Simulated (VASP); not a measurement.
# Cu3O2 (I4/mmm) in VASP: reference runs

How does Cu3O2 come out in PBEsol? The cell is run as given and disturbed.

Program: VASP 6.6.1. These are calculated values, not measurements. Logs are shortened: lines on timing, memory, paths and dates and some standing lists are left out, and cuts for length are marked.

## 1. The structure

It takes space group I4/mmm (No. 139, tetragonal). Conventional cell: a = 4.046 Å, b = 4.046 Å, c = 7.347 Å, α = 90.00°, β = 90.00°, γ = 90.00°. Cu (site symmetry 4/mmm) is surrounded by 4 O at 2.02 Å. Around Cu (site symmetry -4m2) lie 2 O at 1.84 Å. O (site symmetry mmm) has 4 Cu at 1.84 to 2.02 Å as nearest neighbours.

The cell comes from a database or a generator and needn't be the stable form of this composition.

## 2. Single point, PBEsol

File INCAR:

```
SYSTEM = Cu3O2
  PREC = Accurate
  ENCUT = 520
  EDIFF = 1E-7
  ISMEAR = -1
  SIGMA = 0.05
  LREAL = .FALSE.
  LASPH = .TRUE.
  NELM = 80
  ALGO = Normal
  ISIF = 2
  LWAVE = .FALSE.
  LCHARG = .FALSE.
  GGA = PS
  NBANDS = 30
  KPAR = 2
```

File KPOINTS:

```
regular mesh
0
G
  9 9 9
  0 0 0
```

File POSCAR:

```
Cu3O2
1.0
   -2.0229820000      2.0229820000      3.6736170000
    2.0229820000     -2.0229820000      3.6736170000
    2.0229820000      2.0229820000     -3.6736170000
Cu O
3 2
Direct
    0.0000000000      0.0000000000      0.0000000000
    0.7500000000      0.2500000000      0.5000000000
    0.2500000000      0.7500000000      0.5000000000
    0.5000000000      0.0000000000      0.5000000000
    0.0000000000      0.5000000000      0.5000000000
```

Potentials or basis: VASP PAW PBE potentials, release 64 (Cu, O).

Launch:

```sh
$ cat potpaw_PBE.64/Cu/POTCAR potpaw_PBE.64/O/POTCAR > POTCAR
$ mpirun -np 2 vasp_std > vasp.out
```

OUTCAR:

```text
SYSTEM = Cu3O2
   PREC = Accurate
   ENCUT = 520
   EDIFF = 1E-7
   ISMEAR = -1
   LREAL = .FALSE.
   LASPH = .TRUE.
   NELM = 80
   ISIF = 2
   GGA = PS

 ion  position               nearest neighbor table
   1  0.000  0.000  0.000-   4 2.02   5 2.02   5 2.02   4 2.02   2 2.73   3 2.73   2 2.73   3 2.73
                             2 2.73   2 2.73   3 2.73   3 2.73
   2  0.750  0.250  0.500-   4 1.84   5 1.84   1 2.73   1 2.73   1 2.73   1 2.73
   3  0.250  0.750  0.500-   4 1.84   5 1.84   1 2.73   1 2.73   1 2.73   1 2.73
   4  0.500  0.000  0.500-   2 1.84   3 1.84   1 2.02   1 2.02
   5  0.000  0.500  0.500-   2 1.84   3 1.84   1 2.02   1 2.02

  LATTYP: Found a body centered tetragonal cell.
 ALAT       =     4.0459640000
 C/A-ratio  =     1.8159415160

  Lattice vectors:

 A1 = (  -2.0229820000,   2.0229820000,   3.6736170000)
 A2 = (   2.0229820000,  -2.0229820000,   3.6736170000)
 A3 = (   2.0229820000,   2.0229820000,  -3.6736170000)

Analysis of symmetry for initial positions (statically):
=====================================================================
 Subroutine PRICEL returns:
 Original cell was already a primitive cell.

 Routine SETGRP: Setting up the symmetry group for a
 body centered tetragonal supercell.

 Subroutine GETGRP returns: Found 16 space group operations
 (whereof 16 operations were pure point group operations)
 out of a pool of 16 trial point group operations.

The static configuration has the point symmetry D_4h.

Analysis of symmetry for dynamics (positions and initial velocities):
=====================================================================
 Subroutine PRICEL returns:
 Original cell was already a primitive cell.

 Routine SETGRP: Setting up the symmetry group for a
 body centered tetragonal supercell.

 Subroutine GETGRP returns: Found 16 space group operations
 (whereof 16 operations were pure point group operations)
 out of a pool of 16 trial point group operations.

The dynamic configuration has the point symmetry D_4h.

 Subroutine INISYM returns: Found 16 space group operations
 (whereof 16 operations are pure point group operations),
 and found     1 'primitive' translations

----------------------------------------------------------------------------------------

                                     Primitive cell

  volume of cell :      60.1365

  direct lattice vectors                    reciprocal lattice vectors
    -2.022982000  2.022982000  3.673617000     0.000000000  0.247159886  0.136105642
     2.022982000 -2.022982000  3.673617000     0.247159886  0.000000000  0.136105642
     2.022982000  2.022982000 -3.673617000     0.247159886  0.247159886  0.000000000

  length of vectors
     4.656218875  4.656218875  4.656218875     0.282157323  0.282157323  0.349536863

  position of ions in fractional coordinates (direct lattice)
     0.000000000  0.000000000  0.000000000
     0.750000000  0.250000000  0.500000000
     0.250000000  0.750000000  0.500000000
     0.500000000  0.000000000  0.500000000
     0.000000000  0.500000000  0.500000000

  ion indices of the primitive-cell ions
   primitive index   ion index
                 1           1
                 2           2
                 3           3
                 4           4
                 5           5

----------------------------------------------------------------------------------------

 KPOINTS: regular mesh

Automatic generation of k-mesh.
 Grid dimensions read from file:
 generate k-points for:    9    9    9

 Generating k-lattice:

  Cartesian coordinates                     Fractional coordinates (reciprocal lattice)
     0.000000000  0.027462210  0.015122849     0.111111111 -0.000000000  0.000000000
     0.027462210  0.000000000  0.015122849    -0.000000000  0.111111111  0.000000000
     0.027462210  0.027462210  0.000000000     0.000000000  0.000000000  0.111111111

  Length of vectors
     0.031350814  0.031350814  0.038837429

  Shift w.r.t. Gamma in fractional coordinates (k-lattice)
     0.000000000  0.000000000  0.000000000

 Subroutine IBZKPT returns following result:
 ===========================================

 Found     75 irreducible k-points:

 Following reciprocal coordinates:
            Coordinates               Weight
  0.000000  0.000000  0.000000      1.000000
  0.111111  0.000000 -0.000000      8.000000
  0.222222  0.000000 -0.000000      8.000000
  0.333333  0.000000  0.000000      8.000000
  0.444444  0.000000 -0.000000      8.000000
  0.111111  0.111111 -0.000000      8.000000
[... 16 lines left out ...]
 -0.333333  0.333333  0.000000      4.000000
  0.444444  0.444444 -0.000000      8.000000
 [... further k-points ...]
   k-points           NKPTS =     75   k-points in BZ     NKDIM =     75   number of bands    NBANDS=     30
   number of dos      NEDOS =    301   number of ions     NIONS =      5
   total plane-waves  NPLWV =  46656
   dimension x,y,z NGX =    36 NGY =   36 NGZ =   36
   dimension x,y,z NGXF=    72 NGYF=   72 NGZF=   72
   ions per type =               3   2
   NGX,Y,Z   is equivalent  to a cutoff of  12.85, 12.85, 12.85 a.u.
   NGXF,Y,Z  is equivalent  to a cutoff of  25.71, 25.71, 25.71 a.u.
 SYSTEM =  Cu3O2
   PREC   = accura    normal or accurate (medium, high low for compatibility)
   ISTART =      0    job   : 0-new  1-cont  2-samecut
   ICHARG =      2    charge: 1-file 2-atom 10-const
   ISPIN  =      1    spin polarized calculation?
   LNONCOLLINEAR =      F non collinear calculations
   LSORBIT =      F    spin-orbit coupling
   LASPH  =      T    aspherical Exc in radial PAW
   ENCUT  =  520.0 eV  38.22 Ry    6.18 a.u.   8.66  8.66  8.66*2*pi/ulx,y,z
   NELM   =     80;   NELMIN=  2; NELMDL= -5     # of ELM steps
   EDIFF  = 0.1E-06   stopping-criterion for ELM
   LREAL  =      F    real-space projection
   EDIFFG = 0.1E-05   stopping-criterion for IOM
   NSW    =      0    number of steps for IOM
   IBRION =     -1    ionic relax: 0-MD 1-quasi-New 2-CG
   NFREE  =      0    steps in history (QN), initial steepest desc. (CG)
   ISIF   =      2    stress and relaxation
   ISYM   =      2    0-nonsym 1-usesym 2-fastsym
   POTIM  = 0.5000    time-step for ionic-motion
   TEBEG  =    0.0;   TEEND  =   0.0 temperature during run
   PSTRESS=    0.0 pullay stress
   NELECT =      45.0000    total number of electrons
   NUPDOWN=      -1.0000    fix difference up-down
   EMIN   =  10.00;   EMAX   =-10.00  energy-range for DOS
   EFERMI =   0.00;   METHOD = LEGACY
   ISMEAR =    -1;   SIGMA  =   0.05  broadening in eV -4-tet -1-fermi 0-gaus
   EFERMI_NEDOS =   21; number of points for ismear=-14 and -15
   IALGO  =     38    algorithm
   IMIX   =      4    mixing-type and parameters
     AMIX     =   0.40;   BMIX     =  1.00
     AMIX_MAG =   1.60;   BMIX_MAG =  1.00
  volume/ion in A,a.u.               =      12.03        81.16
  Fermi-wavevector in a.u.,A,eV,Ry     =   1.486277  2.808656 30.055525  2.209019
  Thomas-Fermi vector in A             =   2.599583
   LORBIT       =      0    0 simple, 1 ext, 2 COOP (PROOUT), +10 PAW based schemes
   GGA     = PS    functional components
   LHFCALC =     F    Hartree Fock is set to
   AEXX    =    0.0000 exact exchange contribution
   IVDW    =     0    specifies the selected vdW correction
   LEPSILON=     F    determine dielectric tensor
   LRPA    =     F    only Hartree local field effects (RPA)
 non-spin polarized calculation
  energy-cutoff  :      520.00
  volume of cell :       60.14
 maximum number of plane-waves:      1661
   NGX = 17   NGY = 17   NGZ = 17

 number of electron      45.0000018 magnetization

 Free energy of the ion-electron system (eV)
  ---------------------------------------------------
  ext. energy  EPLUGINS =         0.00000000
  ---------------------------------------------------
  free energy    TOTEN  =       -24.95166730 eV

  energy without entropy =      -24.93495749  energy(sigma->0) =      -24.94331239

 E-fermi :   4.1989     XC(G=0): -11.4157

 val. band max:        4.1801525409   @ k =  -0.3333   0.4444   0.2222
 cond. band min:       4.2132172870   @ k =  -0.3333  -0.3333   0.1111
 fundamental gap:      0.0330647461
 Fermi energy:         4.1988909994

 k-point     1 :       0.0000    0.0000    0.0000
  band No.  band energies     occupation
      1     -14.8614      2.00000
      2     -13.6125      2.00000
      3      -2.3900      2.00000
      4      -1.3704      2.00000
      5      -1.3704      2.00000
      6      -0.8171      2.00000
[... 22 lines left out ...]
     29      15.0559      0.00000
     30      15.2667      0.00000

 k-point     2 :       0.1111    0.0000   -0.0000
  band No.  band energies     occupation
      1     -14.8176      2.00000
      2     -13.6414      2.00000
      3      -2.3700      2.00000
      4      -1.4791      2.00000
      5      -1.3248      2.00000
      6      -0.9609      2.00000
[... 22 lines left out ...]
     29      14.6548      0.00000
     30      15.9662      0.00000

 k-point     3 :       0.2222    0.0000   -0.0000
  band No.  band energies     occupation
      1     -14.6935      2.00000
      2     -13.7282      2.00000
      3      -2.3097      2.00000
      4      -1.7497      2.00000
      5      -1.2363      2.00000
      6      -1.1926      2.00000
[... 22 lines left out ...]
     29      14.7029      0.00000
     30      15.4431      0.00000

 k-point     4 :       0.3333    0.0000    0.0000
  band No.  band energies     occupation
      1     -14.5098      2.00000
      2     -13.8691      2.00000
      3      -2.2104      2.00000
      4      -2.0453      2.00000
      5      -1.5268      2.00000
      6      -0.9921      2.00000
[... 22 lines left out ...]
     29      14.2760      0.00000
     30      14.7975      0.00000

 k-point     5 :       0.4444    0.0000   -0.0000
  band No.  band energies     occupation
      1     -14.3040      2.00000
      2     -14.0468      2.00000
      3      -2.2389      2.00000
      4      -2.0750      2.00000
      5      -1.7636      2.00000
      6      -0.7885      2.00000
[... 22 lines left out ...]
     29      13.1467      0.00000
     30      14.9187      0.00000
[... 526 lines left out ...]
     29      14.7757      0.00000
     30      15.8348      0.00000

 k-point    22 :      -0.4444    0.3333    0.0000
  band No.  band energies     occupation
      1     -14.3155      2.00000
      2     -13.8843      2.00000
      3      -2.8656      2.00000
      4      -2.8323      2.00000
      5      -1.3729      2.00000
      6      -1.0791      2.00000
[... 22 lines left out ...]
     29      14.5728      0.00000
     30      14.9117      0.00000

 k-point    23 :      -0.3333    0.3333    0.0000
  band No.  band energies     occupation
      1     -14.4204      2.00000
      2     -13.8191      2.00000
      3      -2.8295      2.00000
      4      -2.6511      2.00000
      5      -1.3596      2.00000
      6      -0.9247      2.00000
[... 22 lines left out ...]
     29      14.4950      0.00000
     30      14.5534      0.00000

 k-point    24 :       0.4444    0.4444   -0.0000
  band No.  band energies     occupation
      1     -14.2389      2.00000
      2     -13.9165      2.00000
      3      -3.0233      2.00000
      4      -2.9317      2.00000
      5      -1.4174      2.00000
      6      -1.2406      2.00000
[... 22 lines left out ...]
     29      14.7468      0.00000
     30      14.9863      0.00000

 [... further k-points ...]

------------------------ aborting loop because EDIFF is reached ----------------------------------------

  FORCE on cell =-STRESS in cart. coord.  units (eV):
  Direction    XX          YY          ZZ          XY          YZ          ZX
  --------------------------------------------------------------------------------------
  -------------------------------------------------------------------------------------
  Total       -1.6634410     -1.6634410     -2.8088519      0.0000000      0.0000000      0.0000000
  in kB      -44.3179915    -44.3179915    -74.8344399      0.0000000      0.0000000      0.0000000
  external PRESSURE =     -54.4901409 kB  Pullay stress =       0.0000000 kB

 VOLUME and BASIS-vectors are now :
 -----------------------------------------------------------------------------
  energy-cutoff  :      520.00
  volume of cell :       60.14
      direct lattice vectors                 reciprocal lattice vectors
    -2.022982000  2.022982000  3.673617000     0.000000000  0.247159886  0.136105642
     2.022982000 -2.022982000  3.673617000     0.247159886  0.000000000  0.136105642
     2.022982000  2.022982000 -3.673617000     0.247159886  0.247159886  0.000000000

 POSITION                                       TOTAL-FORCE (eV/Angst)
 -----------------------------------------------------------------------------------
      0.00000      0.00000      0.00000        -0.000000      0.000000      0.000000
      0.00000      2.02298      1.83681         0.000000     -0.000000      0.000000
      2.02298      0.00000      1.83681         0.000000      0.000000     -0.000000
      0.00000      2.02298      0.00000        -0.000000      0.000000      0.000000
      2.02298      0.00000      0.00000        -0.000000      0.000000      0.000000
 -----------------------------------------------------------------------------------
    total drift:                                0.000000      0.000000      0.000000

  FREE ENERGIE OF THE ION-ELECTRON SYSTEM (eV)
  ---------------------------------------------------
  free  energy   TOTEN  =       -24.9516672950 eV

  energy  without entropy=      -24.9349574921  energy(sigma->0) =      -24.94331239
```

Wall time 46 s (2 MPI ranks of Intel Xeon 6975P-C (Granite Rapids), shared host); peak memory 0.26 GiB.

What came out:

```
Free energy            : -24.9517 eV
Pressure               : -5.4 GPa
Band gap on the k mesh : none (metal or under the smearing width)
```

Caveat: the PAW data sets were made with another functional, which shifts forces and pressure a little; an odd number of electrons without spin polarisation forces a metal; a magnetic or distorted state may lie lower; the run has no spin polarisation; semilocal functionals often make such compounds metallic where correlation or magnetic order opens a gap, which also shifts bond lengths.

## 3. Single point, PBEsol (atoms moved at random, drawn with an rms of 0.05 Å)

INCAR is that of step 2.

KPOINTS is that of step 2.

File POSCAR:

```
Cu3O2
1.0
   -2.0229820000      2.0229820000      3.6736170000
    2.0229820000     -2.0229820000      3.6736170000
    2.0229820000      2.0229820000     -3.6736170000
Cu O
3 2
Direct
    0.0086460000      0.0141220000      0.0238240000
    0.7304760000      0.2477990000      0.4882090000
    0.2634050000      0.7571750000      0.5091040000
    0.5049290000     -0.0037260000      0.5010080000
    0.0084640000      0.5030830000      0.5001970000
```

Potentials or basis: VASP PAW PBE potentials, release 64 (Cu, O).

Launch:

```sh
$ cat potpaw_PBE.64/Cu/POTCAR potpaw_PBE.64/O/POTCAR > POTCAR
$ mpirun -np 2 vasp_std > vasp.out
```

It took 3.6 min on 2 MPI ranks of Intel Xeon 6975P-C (Granite Rapids), shared host; peak memory 0.6 GiB.

Results (log left out):

```
Free energy            : -24.8710 eV
Pressure               : -4.6 GPa
Largest force          : 1.267 eV/Å
Band gap on the k mesh : none (metal or under the smearing width)
```

Forces in eV/Å, atoms in the order of the input:
```
Cu  -0.564 -0.230  0.025
Cu   0.016  0.185  1.253
Cu   0.027 -0.035 -0.654
O    0.057  0.096  0.025
O    0.465 -0.015 -0.650
```

Stress tensor (GPa, compression positive):
```
-4.61 -0.08  0.10
-0.08 -3.28  0.10
 0.10  0.10 -5.98
```

Levels at points of the mesh, in eV from the Fermi level:
```tsv
k point	band 21	band 22	band 23	band 24	band 25	band 26
(0.00, 0.00, 0.00)	-0.79	-0.74	0.36	0.46	5.11	5.15
```

Caveat: the PAW data sets were made with another functional, which shifts forces and pressure a little; an odd number of electrons without spin polarisation forces a metal; a magnetic or distorted state may lie lower; the run has no spin polarisation; semilocal functionals often make such compounds metallic where correlation or magnetic order opens a gap, which also shifts bond lengths.
